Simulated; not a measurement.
This script for a relaxation of cell and ions of GaP, space group F-43m with the Python package of the program (0.2.0) holds a mistake.

Input file `gap.cif`:
```cif
data_GaP
_cell_length_a 3.854086
_cell_length_b 3.854086
_cell_length_c 3.854086
_cell_angle_alpha 60.00000
_cell_angle_beta 60.00000
_cell_angle_gamma 60.00000
_symmetry_space_group_name_H-M 'P 1'
_symmetry_Int_Tables_number 1
loop_
_symmetry_equiv_pos_as_xyz
'x, y, z'
loop_
_atom_site_label
_atom_site_type_symbol
_atom_site_fract_x
_atom_site_fract_y
_atom_site_fract_z
Ga1 Ga    0.000000    0.000000    0.000000
P2 P    0.250000    0.250000    0.250000
```

`gap_vcrelax.py`:
```python
# -*- coding: utf-8 -*-
"""Relax cell and ions of GaP."""

import dft as az
from ase.data import atomic_numbers
from ase.io import read
import numpy as np
import spglib

CUTOFF_EV = 470
OCCUPATIONS = "cold"
WIDTH_EV = 0.01
FORCE_TOL = 0.01

def edges_and_angles(cell):
    cell = np.asarray(cell)
    a, b, c = np.linalg.norm(cell, axis=1)
    cosines = cell[1] @ cell[2] / (b * c), cell[0] @ cell[2] / (a * c), cell[0] @ cell[1] / (a * b)
    return (a, b, c, *np.degrees(np.arccos(cosines)))

atoms = read("gap.cif")
xtal = az.Crystal.from_ase(atoms)

# every cell quantity that the symmetry leaves free
base = (
    xtal.calculation()
    .basis(CUTOFF_EV)
    .occupations(OCCUPATIONS, width=WIDTH_EV)  # fractional filling near the Fermi level
    .functional(az.Functional.PBE)
    .kpoints(8)
    .relax(force_tolerance=FORCE_TOL, max_steps=30, cell=True)
    .band_table()
)
steps = []


def collect(event):
    if event["event"] == "relax_step":
        steps.append(event["data"])


result = base.session().plan().execute(on_event=collect)
r = result.report
for s in steps:
    flag = "" if s["accepted"] else "  (rejected)"
    print("step %2d  E = %.5f eV  largest force component = %.4f eV/A%s" % (s["step"], s["lagrangian_ev"], s["allowed_force_max_ev_ang"], flag))

first, last = steps[0], steps[-1]
symbols = [site.symbol for site in result.lattice.sites]
print(f"energy gained {first['lagrangian_ev'] - last['lagrangian_ev']:.4f} eV in {len(steps) - 1} steps")
for label, vectors in (("before", first["cell_ang"]), ("after", result.lattice.cell_ang)):
    print(label, "a b c (A) {:.4f} {:.4f} {:.4f}  angles {:.2f} {:.2f} {:.2f}".format(*edges_and_angles(vectors)), f" V = {abs(np.linalg.det(vectors)):.3f} A^3")
print("final stress xx yy zz (GPa, compression positive):", np.round(np.diag(r["stress_gpa"]), 3) + 0.0)

print("atom   start x y z (A)              end x y z (A)")
for symbol, a, b in zip(symbols, first["positions_ang"], last["positions_ang"]):
    print(f"{symbol:3s}", " ".join(f"{v:8.4f}" for v in a), "  ", " ".join(f"{v:8.4f}" for v in b))

print("relaxed fractional positions")
for site in result.lattice.sites:
    print(f"  {site.symbol:2s}", " ".join(f"{v % 1:8.5f}" for v in np.round(site.position_frac, 5)))

fractions = [site.position_frac for site in result.lattice.sites]
numbers = [atomic_numbers[s] for s in symbols]
for tolerance in (1e-3, 1e-2, 1e-1):
    print(f"space group at {tolerance} A:", spglib.get_spacegroup((result.lattice.cell_ang, fractions, numbers), symprec=tolerance))

energy = r["energy_ev"]
print("F of the GaP cell: {:.6f} eV = {:.6f} Ry = {:.6f} Ha".format(energy, energy / 13.605693, energy / 27.211386))
print("Fermi level {:.4f} eV, {} k-points, {} symmetry operations".format(r["fermi_energy_ev"], r["n_kpoints"], r["n_symmetry_ops"]))

# direct or indirect, as far as the mesh can tell
levels = np.array(r["eigenvalues_ev"])
filled = round(r["n_electrons"] / 2)
top, bottom = levels[:, filled - 1], levels[:, filled]
print("top of band", filled, "at k =", r["kpoints_frac"][top.argmax()], f"{top.max():.4f} eV")
print("bottom of band", filled + 1, "at k =", r["kpoints_frac"][bottom.argmin()], f"{bottom.min():.4f} eV")
print(f"gap by band count {bottom.min() - top.max():.3f} eV, least direct gap {(bottom - top).min():.3f} eV")
```

`python gap_vcrelax.py` gives:
```text
step  1  E = -4539.54923 eV  largest force component = 0.0000 eV/A
step  2  E = -4539.55766 eV  largest force component = 0.0000 eV/A
step  3  E = -4539.55852 eV  largest force component = 0.0000 eV/A
step  4  E = -4539.55871 eV  largest force component = 0.0000 eV/A
energy gained 0.0095 eV in 3 steps
before a b c (A) 3.8541 3.8541 3.8541  angles 60.00 60.00 60.00  V = 40.481 A^3
after a b c (A) 3.8926 3.8926 3.8926  angles 60.00 60.00 60.00  V = 41.708 A^3
final stress xx yy zz (GPa, compression positive): [0.041 0.041 0.041]
atom   start x y z (A)              end x y z (A)
Ga    0.0000   0.0000   0.0000     -0.0000  -0.0000  -0.0000
P     1.9270   1.1126   0.7867      1.9463   1.1237   0.7946
relaxed fractional positions
  Ga  0.00000  0.00000  0.00000
  P   0.25000  0.25000  0.25000
space group at 0.001 A: F-43m (216)
space group at 0.01 A: F-43m (216)
space group at 0.1 A: F-43m (216)
Traceback (most recent call last):
  File "gap_vcrelax.py", line 68, in <module>
    energy = r["energy_ev"]
             ~^^^^^^^^^^^^^
KeyError: 'energy_ev'
```

What is wrong, and how is it mended?

The fault: the report has no such key (the free energy stands under free_energy_ev). The correction:

```diff
--- before
+++ after
@@ -67,3 +67,3 @@
 
-energy = r["energy_ev"]
+energy = r["free_energy_ev"]
 print("F of the GaP cell: {:.6f} eV = {:.6f} Ry = {:.6f} Ha".format(energy, energy / 13.605693, energy / 27.211386))
```

With that change:

Running `python gap_vcrelax.py` prints:
```text
step  1  E = -4539.54923 eV  largest force component = 0.0000 eV/A
step  2  E = -4539.55766 eV  largest force component = 0.0000 eV/A
step  3  E = -4539.55852 eV  largest force component = 0.0000 eV/A
step  4  E = -4539.55871 eV  largest force component = 0.0000 eV/A
energy gained 0.0095 eV in 3 steps
before a b c (A) 3.8541 3.8541 3.8541  angles 60.00 60.00 60.00  V = 40.481 A^3
after a b c (A) 3.8926 3.8926 3.8926  angles 60.00 60.00 60.00  V = 41.708 A^3
final stress xx yy zz (GPa, compression positive): [0.041 0.041 0.041]
atom   start x y z (A)              end x y z (A)
Ga    0.0000   0.0000   0.0000     -0.0000  -0.0000  -0.0000
P     1.9270   1.1126   0.7867      1.9463   1.1237   0.7946
relaxed fractional positions
  Ga  0.00000  0.00000  0.00000
  P   0.25000  0.25000  0.25000
space group at 0.001 A: F-43m (216)
space group at 0.01 A: F-43m (216)
space group at 0.1 A: F-43m (216)
F of the GaP cell: -4539.558707 eV = -333.651414 Ry = -166.825707 Ha
Fermi level 7.5126 eV, 29 k-points, 24 symmetry operations
top of band 9 at k = [0.0, 0.0, 0.0] 6.7138 eV
bottom of band 10 at k = [0.0, 0.0, 0.0] 8.2972 eV
gap by band count 1.583 eV, least direct gap 1.583 eV
```

Reading the output:
- Absolute energies stand on the zero of these potentials, so only differences at equal settings mean something. A total without «per atom» is that of the cell as typed.
- Semilocal gaps usually lie well under measured ones.
- Forces vanish by symmetry, so the ions can't move, and the end may be a saddle.
- The computed bands are complete only to about 3.1 eV above the Fermi level.
- Only differences from the Fermi energy are physical; the zero of the scale is a convention.
- Energies along a relaxation are free energies. Rows at an unchanged volume are solved on a plane-wave basis chosen afresh for that cell, so the energy jumps there and such rows are no steps of the walk.
- Edges and angles are those of the cell as typed, here a primitive one, not of the conventional cell.
- In a crystal with a gap the Fermi level's place inside it depends on smearing and mesh.
- The structure is a deposited one; some such entries were measured under pressure or heat, so a shift against it needn't be the functional's error alone.
- Gaps and levels are Kohn-Sham values on a finite set of k-points, without spin-orbit coupling.
- Wall time of the script: 10 s on 1 thread of Arm Neoverse V1, on a shared host, peak memory 0.45 GiB.
